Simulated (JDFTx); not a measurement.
# CdTe (P6_3mc) in JDFTx: reference runs

How does CdTe come out in PBEsol? The cell is run as given.

Program: JDFTx 1.7.0 (patched build). These are calculated values, not measurements. Logs are shortened: lines on timing, memory, paths and dates and some standing lists are left out, and cuts for length are marked. The log counts tension as positive stress, the text compression.

## 1. The structure

The structure is hexagonal, space group P6_3mc (No. 186). The conventional cell has a = 4.633 Å, b = 4.633 Å, c = 7.602 Å, α = 90.00°, β = 90.00°, γ = 120.00°. Te (site symmetry 3m) is surrounded by 4 Cd at 2.84 to 2.85 Å. Cd (site symmetry 3m) is surrounded by 4 Te at 2.84 to 2.85 Å.

Measurements of this composition are mostly on another form, of space group No. 216.

## 2. Single point, PBEsol

The input, CdTe.in:

```
lattice \
    8.7556059837    -4.3778029918     0.0000000000 \
    0.0000000000     7.5825772073     0.0000000000 \
    0.0000000000     0.0000000000    14.3665147012
coords-type Lattice
ion Te     0.6666666667     0.3333333333     0.8746354400 1
ion Te     0.3333333333     0.6666666667     0.3746354400 1
ion Cd     0.6666666667     0.3333333333     0.5003645600 1
ion Cd     0.3333333333     0.6666666667     0.0003645600 1

ion-species pseudo/Te.upf
ion-species pseudo/Cd.upf
elec-cutoff 51 408
elec-ex-corr gga-PBEsol
kpoint-folding 7 7 4
elec-smearing Fermi 0.0018374661
elec-n-bands 46
electronic-SCF nIterations 100 energyDiffThreshold 1e-09
electronic-minimize nIterations 30 energyDiffThreshold 1e-7
converge-empty-states yes
forces-output-coords Cartesian

dump-name run.$VAR
dump End Ecomponents EigStats BandEigs Kpoints Forces Stress
```

Potentials or basis: PseudoDojo-SR-PBEsol-0.4.1-standard with smoothed tails.

On the command line:

```console
$ jdftx -c 1 -i CdTe.in -o CdTe.out
```

The log of the run:

```text
*************** JDFTx 1.7.0 (patched build) ***************

Input parsed successfully to the following command list (including defaults):
[... the input with its defaults ...]

---------- Setting up symmetries ----------

Found 24 point-group symmetries of the bravais lattice
Found 12 space-group symmetries with basis
Applied RMS atom displacement 5.05505e-10 bohrs to make symmetries exact.

---------- Initializing the Grid ----------
R =
[      8.75561      -4.3778            0  ]
[            0      7.58258            0  ]
[            0            0      14.3665  ]
unit cell volume = 953.794
G =
[   0.717619   0.414317         -0  ]
[          0   0.828635          0  ]
[          0         -0   0.437349  ]
Minimum fftbox size, Smin = [  80  80  132  ]
Chosen fftbox size, S = [  80  80  140  ]

---------- Initializing tighter grid for wavefunction operations ----------
R =
[      8.75561      -4.3778            0  ]
[            0      7.58258            0  ]
[            0            0      14.3665  ]
unit cell volume = 953.794
G =
[   0.717619   0.414317         -0  ]
[          0   0.828635          0  ]
[          0         -0   0.437349  ]
Minimum fftbox size, Smin = [  60  60  96  ]
Chosen fftbox size, S = [  60  60  96  ]

---------- Exchange Correlation functional ----------
Initalized PBEsol GGA exchange.
Initalized PBEsol GGA correlation.

---------- Setting up pseudopotentials ----------
Width of ionic core gaussian charges (only for fluid interactions / plotting) set to 0

Reading pseudopotential file 'pseudo/Te.upf':
  'Te' pseudopotential, 'PBESOL' functional
  Generated using ONCVPSP code by D. R. Hamann
  16 valence electrons, 3 orbitals, 6 projectors, 1001 radial grid points, with lMax = 2
    4D    l: 2   occupation: 10.0   eigenvalue: -1.528329
    5S    l: 0   occupation:  2.0   eigenvalue: -0.556831
    5P    l: 1   occupation:  4.0   eigenvalue: -0.219319
  Core radius for overlap checks: 2.04 bohrs.

Reading pseudopotential file 'pseudo/Cd.upf':
  'Cd' pseudopotential, 'PBESOL' functional
  Generated using ONCVPSP code by D. R. Hamann
  20 valence electrons, 4 orbitals, 6 projectors, 1001 radial grid points, with lMax = 2
    4S    l: 0   occupation:  2.0   eigenvalue: -3.888393
    4P    l: 1   occupation:  6.0   eigenvalue: -2.458287
    4D    l: 2   occupation: 10.0   eigenvalue: -0.431057
    5S    l: 0   occupation:  2.0   eigenvalue: -0.209481
  Core radius for overlap checks: 1.32 bohrs.

Initialized 2 species with 4 total atoms.

Folded 1 k-points by 7x7x4 to 196 k-points.

---------- Setting up k-points, bands, fillings ----------
Adding inversion symmetry to k-mesh for non-inversion-symmetric unit cell.
Reduced to 24 k-points under symmetry.
Computing the number of bands and number of electrons
Calculating initial fillings.
nElectrons:  72.000000   nBands: 46   nStates: 24

----- Setting up reduced wavefunction bases (one per k-point) -----
average nbasis = 16594.189 , ideal nbasis = 16592.191

---------- Setting up ewald sum ----------
Optimum gaussian width for ewald sums = 3.116867 bohr.
Real space sum over 1089 unit cells with max indices [  5  5  4  ]
Reciprocal space sum over 2873 terms with max indices [  6  6  8  ]

---------- Allocating electronic variables ----------
Initializing wave functions:  linear combination of atomic orbitals
Note: number of bands (46) exceeds available atomic orbitals (38)
Te pseudo-atom occupations:   s ( 2 )  p ( 4 )  d ( 10 )
Cd pseudo-atom occupations:   s ( 2 2 )  p ( 6 )  d ( 10 )
	FillingsUpdate:  mu: +0.305690350  nElectrons: 72.000000
LCAOMinimize: Iter:   0  F: -522.4604434009298757  |grad|_K:  1.394e-03  alpha:  1.000e+00
	FillingsUpdate:  mu: +0.287922362  nElectrons: 72.000000
LCAOMinimize: Iter:   1  F: -522.4929138247842957  |grad|_K:  2.992e-05  alpha:  6.582e-01  linmin:  9.139e-02  cgtest: -4.267e-01
	FillingsUpdate:  mu: +0.287745408  nElectrons: 72.000000
[... 6 lines of inner loops ...]
	FillingsUpdate:  mu: +0.287879929  nElectrons: 72.000000
LCAOMinimize: Iter:   5  F: -522.4929332101523869  |grad|_K:  7.439e-09  alpha:  6.033e-01  linmin: -1.475e-01  cgtest:  9.874e-01
LCAOMinimize: Encountered beta<0, resetting CG.
LCAOMinimize: Converged (|Delta F|<1.000000e-06 for 2 iters).

-------- Electronic minimization -----------
Will mix electronic density at each iteration.
	FillingsUpdate:  mu: +0.287879929  nElectrons: 72.000000
	FillingsUpdate:  mu: +0.279766435  nElectrons: 72.000000
SCF: Cycle:  0   F: -522.620715405451733   dF: -1.278e-01   |Residual|: 1.359e-01   |deigs|: 1.007e-01
	FillingsUpdate:  mu: +0.272182289  nElectrons: 72.000000
SCF: Cycle:  1   F: -522.658123841232623   dF: -3.741e-02   |Residual|: 5.647e-02   |deigs|: 2.628e-02
	FillingsUpdate:  mu: +0.268246167  nElectrons: 72.000000
SCF: Cycle:  2   F: -522.663487709852916   dF: -5.364e-03   |Residual|: 1.080e-02   |deigs|: 1.301e-02
	FillingsUpdate:  mu: +0.268381244  nElectrons: 72.000000
SCF: Cycle:  3   F: -522.663530897914711   dF: -4.319e-05   |Residual|: 4.004e-03   |deigs|: 8.247e-04
	FillingsUpdate:  mu: +0.268670187  nElectrons: 72.000000
SCF: Cycle:  4   F: -522.663539158789149   dF: -8.261e-06   |Residual|: 8.991e-04   |deigs|: 6.437e-04
	FillingsUpdate:  mu: +0.268745427  nElectrons: 72.000000
SCF: Cycle:  5   F: -522.663540756256111   dF: -1.597e-06   |Residual|: 4.794e-04   |deigs|: 1.074e-04
	FillingsUpdate:  mu: +0.268809405  nElectrons: 72.000000
SCF: Cycle:  6   F: -522.663541464268860   dF: -7.080e-07   |Residual|: 1.252e-04   |deigs|: 8.166e-05
	FillingsUpdate:  mu: +0.268814828  nElectrons: 72.000000
SCF: Cycle:  7   F: -522.663541662283365   dF: -1.980e-07   |Residual|: 5.697e-05   |deigs|: 3.002e-05
	FillingsUpdate:  mu: +0.268822239  nElectrons: 72.000000
SCF: Cycle:  8   F: -522.663541720652347   dF: -5.837e-08   |Residual|: 1.763e-05   |deigs|: 2.716e-05
	FillingsUpdate:  mu: +0.268823396  nElectrons: 72.000000
SCF: Cycle:  9   F: -522.663541739002426   dF: -1.835e-08   |Residual|: 1.028e-05   |deigs|: 2.520e-05
	FillingsUpdate:  mu: +0.268823508  nElectrons: 72.000000
SCF: Cycle: 10   F: -522.663541745312955   dF: -6.311e-09   |Residual|: 3.755e-06   |deigs|: 2.334e-05
	FillingsUpdate:  mu: +0.268823735  nElectrons: 72.000000
SCF: Cycle: 11   F: -522.663541747606359   dF: -2.293e-09   |Residual|: 2.159e-06   |deigs|: 1.992e-05
	FillingsUpdate:  mu: +0.268823702  nElectrons: 72.000000
SCF: Cycle: 12   F: -522.663541748502780   dF: -8.964e-10   |Residual|: 1.628e-06   |deigs|: 1.556e-05
	FillingsUpdate:  mu: +0.268823671  nElectrons: 72.000000
SCF: Cycle: 13   F: -522.663541748845546   dF: -3.428e-10   |Residual|: 1.094e-06   |deigs|: 1.285e-05
SCF: Converged (|Delta E|<1.000000e-09 for 2 iters).

Setting wave functions to eigenvectors of Hamiltonian
Converging empty states (this may take a while): |deigs|: 6.160e-05

# Stress tensor in Cartesian coordinates [Eh/a0^3]:
[  4.16616e-05            0            0  ]
[            0  4.16616e-05            0  ]
[            0            0  4.29543e-05  ]

# Ionic positions in lattice coordinates:
ion Te   0.666666666666667   0.333333333333333   0.874635440000000 1
ion Te   0.333333333333333   0.666666666666667   0.374635440000000 1
ion Cd   0.666666666666667   0.333333333333333   0.500364560000000 1
ion Cd   0.333333333333333   0.666666666666667   0.000364560000000 1

# Forces in Cartesian coordinates:
force Te   0.000000000000000  -0.000000000000000   0.000102710819554 1
force Te  -0.000000000000000  -0.000000000000000   0.000102710819554 1
force Cd   0.000000000000000  -0.000000000000000  -0.000109686414506 1
force Cd  -0.000000000000000  -0.000000000000000  -0.000109686414506 1

# Energy components:
   Eewald =     -283.5057890804011436
       EH =      192.4719196392339313
     Eloc =     -557.2856621206869931
      Enl =      -51.1036895885572449
      Exc =      -96.8396755256659247
 Exc_core =       37.1660160615787873
       KE =      236.4333402302798959
-------------------------------------
     Etot =     -522.6635403842186633
       TS =        0.0000013646268414
-------------------------------------
        F =     -522.6635417488455460

IonicMinimize: Iter:   0  F: -522.663541748845546  |grad|_K:  6.131e-05
IonicMinimize: Converged (|grad|_K<1.000000e-04).

#--- Lowdin population analysis ---
# oxidation-state Te -0.908 -0.908
# oxidation-state Cd +1.121 +1.121

Dumping 'run.eigStats' ...
	eMin: -3.489979 at state 0 ( [ +0.000000 +0.000000 +0.000000 ] spin 0 )
	HOMO: +0.257066 at state 0 ( [ +0.000000 +0.000000 +0.000000 ] spin 0 )
	mu  : +0.268824
	LUMO: +0.278553 at state 0 ( [ +0.000000 +0.000000 +0.000000 ] spin 0 )
	eMax: +0.597906 at state 10 ( [ +0.000000 +0.428571 +0.250000 ] spin 0 )
	HOMO-LUMO gap: +0.021487
	Optical gap  : +0.021487 at state 0 ( [ +0.000000 +0.000000 +0.000000 ] spin 0 )
Done!
[note: the Lowdin charges miss the electrons that lie outside the files' atomic orbitals]
```

It took 15 min on 1 thread of Arm Neoverse V2, shared host; peak memory 0.89 GiB.

Results:

```
Free energy            : -14222.3995 eV
Pressure               : -1.2 GPa
Largest force          : 0.006 eV/Å
Band gap on the k mesh : 0.58 eV, direct
```

Forces on the atoms (eV/Å):
```
Te   0.000  0.000  0.005
Te   0.000  0.000  0.005
Cd   0.000  0.000 -0.006
Cd   0.000  0.000 -0.006
```

Levels at points of the mesh, in eV from the valence-band top:
| k point | band 32 | band 33 | band 34 | band 35 | band 36 | band 37 | band 38 | band 39 | band 40 | band 41 |
| --- | --- | --- | --- | --- | --- | --- | --- | --- | --- | --- |
| (0.00, 0.00, 0.00) | -0.75 | -0.75 | -0.07 | 0.00 | 0.00 | 0.58 | 1.54 | 4.53 | 4.53 | 4.73 |
| (0.00, 0.00, 0.50) | -2.70 | -0.40 | -0.40 | -0.40 | -0.40 | 1.90 | 1.90 | 4.97 | 4.97 | 4.97 |

Caveat: spin-orbit coupling is left out, which moves the levels of the heavy elements. As with any semilocal functional, this PBEsol gap is likely too small.
